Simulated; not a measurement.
Ti2Pd, DFT, PBEsol, all-electron LAPW, scalar-relativistic, run on 1 thread of Intel(R) Xeon(R) Platinum 8259CL CPU @ 2.50GHz (Skylake/Cascade Lake) on a shared host.

The geometry is COD entry 1522585, unchecked; take it as a test cell. The listed cell was then made from it by scaling, straining or moving an atom.

Command: `dft run input.yaml --threads 1 --pin off --max-ram 4096MiB --backend cpu --events-out ev --progress --plain --runs-dir out`

```yaml
crystal:
  lattice:
    - [-1.545, 1.545, 5.07727]
    - [1.545, -1.545, 5.07727]
    - [1.545, 1.545, -5.07727]
  atoms:
    - { symbol: Ti, position: [0.34, 0.34, 0.0] }
    - { symbol: Ti, position: [0.66, 0.66, 0.0] }
    - { symbol: Pd, position: [0.0, 0.0, 0.0] }
kpoints:
  mp_grid: { grid: [16, 16, 16] }
  band_path:
    path:
      - [0.0, 0.0, 0.0]
      - [0.0, 0.0, 0.5]
      - [0.25, 0.25, 0.25]
      - [0.0, 0.5, 0.0]
      - [0.0, 0.0, 0.0]
      - [0.5, 0.5, -0.5]
      - [0.2731492251, 0.7268507749, -0.2731492251]
      - [-0.2731492251, 0.2731492251, 0.2731492251]
      - [0.0, 0.0, 0.0]
    npoints: 5
scf:
  occupations: { method: fermi_dirac, width: 0.05 }
hamiltonian:
  xc: pbesol
  pseudopotentials: { kind: all_electron, lapw: { basis_error: 0.0005 } }
output:
  forces: true
  stress: true
  eigenvalues: true
```

Q: How large is the problem that the program sets up?

A: 349 irreducible k-points, 525 plane waves at Γ, 32 bands.

Q: About how long does it take, and how much memory does it use?

A: 5.2 min of wall time for 15 SCF iterations, with a peak of 1.7 GiB. Times on shared machines scatter by tens of per cent.
